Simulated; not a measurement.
# Does relaxation matter for the field gradients of CaH12Br2O6?

Start: a refined structure from the COD, taken as it stands.

Space group P321 (No. 150); a = 8.1640, c = 4.0160 Å, γ = 120.00°.

```
site  Wyckoff  site symmetry       x       y       z
  Ca       1a            32.  0.0000  0.0000  0.0000
  H2       6g              1  0.7808  0.1131  0.4925
  H8       6g              1  0.4233  0.1039  0.9209
  Br       2d            3..  0.3333  0.6667  0.4435
 O16       3f            .2.  0.7935  0.0000  0.5000
 O19       3e            .2.  0.3021  0.0000  0.0000
```

One atom of each set is listed.

Method: Kohn–Sham DFT, PBE, plane waves and PAW, scalar-relativistic, 420 eV cutoff, Γ-centred 4×4×6 k-points, Fermi–Dirac smearing 0.02 eV.

The largest force at the start is 0.79 eV/Å. Relaxing the ions at fixed cell moves them by 0.129 Å at most (atom 14, Br) and 0.070 Å rms. End positions:

Ca (0.0000, 0.0000, 0.0000)
H2 (0.7739, 0.1093, 0.4796)
H8 (0.4209, 0.0972, 0.9053)
Br (0.3333, 0.6667, 0.4113)
O16 (0.7934, 0.0000, 0.5000)
O19 (0.2996, 0.0000, 0.0000)

```tsv
site	moved (Å)	first shell before	first shell after	V_zz before (10²¹ V/m²)	η before
Ca	0.000	9 O at 2.47–2.62 Å	9 O at 2.45–2.62 Å	0.16	0.00
H2	0.071	1 O at 0.98 Å	1 O at 0.99 Å	3.72	0.09
H8	0.079	1 O at 0.98 Å	1 O at 0.98 Å	3.73	0.14
Br	0.129	6 H at 2.42 Å	6 H at 2.34–2.43 Å	-5.67	0.00
O16	0.001	2 H at 0.98 Å, angle 110°	2 H at 0.99 Å, angle 104°	-12.91	0.99
O19	0.021	2 H at 0.98 Å, angle 110°	2 H at 0.98 Å, angle 106°	-15.13	0.81
```

Problem. What are V_zz and η after the relaxation?

Solution. 

```
site  V_zz after  η after  change of V_zz
  Ca        0.53     0.00           +0.37
  H2        3.59     0.10           -0.13
  H8        3.58     0.14           -0.15
  Br       -7.86     0.00           -2.19
 O16      -13.43     0.78           -0.52
 O19      -14.97     0.70           +0.16
```

The largest change of V_zz is on Br, from -5.67 to -7.86. In per cent, |V_zz| changes by -4 to -3 on H, +39 on Br, -1 to +4 on O (all sites that start above 0.5). Where |V_zz| stays above 0.1, η moves most on O16, from 0.99 to 0.78.

The lattice is static: at room temperature water may turn and average the couplings of its hydrogen.

Timing: of two timed runs behind this (inputs of 21 atoms), the shorter took 29 s of wall time and the longer 1.7 min, on one thread of AMD EPYC 7R43 (Zen 3). Launch command: `dft run input.yaml --threads 1 --pin off --max-ram 2560MiB --backend cpu --events-out ev --progress --plain --runs-dir out`. The hosts were shared, so the times are rough. The program was a development build.
